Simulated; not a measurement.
TiMo:

```
Mo Ti
1.0
     1.59357   -2.36042    0.00000
     1.59357    2.36042    0.00000
     0.00000    0.00000    4.25072
Mo Ti
1 1
Direct
  0.00000 0.00000 0.00000
  0.50000 0.50000 0.50000
```

The cell comes from a database or a generator and needn't be the stable form of this composition.

Base run:

| Quantity | Value |
| --- | --- |
| Program | unnamed code |
| Functional | r2SCAN |
| Potentials or basis | all-electron LAPW, scalar-relativistic |
| Cutoff | 263 eV (chosen from the basis error) |
| Basis error allowed | 0.001 eV/atom |
| k mesh | 10 × 10 × 6 |
| Occupations | fermi-dirac, width 0.05 eV |
| Spin | no spin polarisation |

Its results: pressure -2.0 GPa.

Question: The run is repeated on the same cell with these changes: functional from r2SCAN to LDA. What comes out?

Answer: Pressure -11.4 GPa.

Time and hardware: of two timed runs behind this (inputs of 2 atoms), the shorter took 38 s of wall time and the longer 41 s, on one thread of Arm Neoverse V1. The hosts were shared, so the times are rough. The program was a development build.
